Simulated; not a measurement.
**SrN2: pressure against volume, fitted**

```yaml
crystal:
  lattice:
    - [-1.90595, 1.90595, 3.14130]
    - [1.90595, -1.90595, 3.14130]
    - [1.90595, 1.90595, -3.14130]
  atoms:
    - { symbol: Sr, position: [0.00000, 0.00000, 0.00000] }
    - { symbol: N, position: [0.40240, 0.40240, 0.00000] }
    - { symbol: N, position: [0.59760, 0.59760, 0.00000] }
```

Atoms are numbered in the order listed.

The cell comes from COD entry 1534678, which wasn't checked; take it as a given geometry.

Level of theory: DFT, PBEsol, all-electron LAPW, scalar-relativistic.

Sampling and basis: a Γ-centred 11×11×11 k mesh, Fermi–Dirac smearing of 0.01 eV, basis error target 0.5 meV/atom, no spin polarisation.

The cell is scaled evenly. Fractional coordinates are held (clamped ions).

```json
{"V (Å³/atom)": "14.302", "P (GPa)": "6.48"}
{"V (Å³/atom)": "14.606", "P (GPa)": "3.77"}
{"V (Å³/atom)": "14.911", "P (GPa)": "1.34"}
{"V (Å³/atom)": "15.063", "P (GPa)": "0.22"}
{"V (Å³/atom)": "15.215", "P (GPa)": "-0.84"}
{"V (Å³/atom)": "15.367", "P (GPa)": "-1.85"}
{"V (Å³/atom)": "15.519", "P (GPa)": "-2.80"}
{"V (Å³/atom)": "16.128", "P (GPa)": "-6.15"}
```

Task: Fit a third-order Birch–Murnaghan curve to the pressures.

Result: P = (3B0/2)(y^(7/2) − y^(5/2))[1 + (3/4)(B0′ − 4)(y − 1)] with y = (V0/V)^(2/3) fits within 0.01 GPa for V0 = 15.094 Å³/atom, B0 = 107.0 GPa and B0′ = 4.32.

Task: Predict the pressure at the withheld volume, 15.824 Å³/atom.

Result: There y = 0.9690, so the fit gives -4.57 GPa; the run gave -4.57 GPa.

Cost: 9 timed runs behind this (inputs of 3 atoms) took 2.9 to 4.1 min of wall time each (median 3.6 min), on one thread of Arm Neoverse V1 or Intel Xeon Platinum 8259CL (Skylake/Cascade Lake). Launch command: `dft run input.yaml --threads 1 --pin off --max-ram 4096MiB --backend cpu --events-out ev --progress --plain --runs-dir out`. The hosts were shared, and the program was a development build.
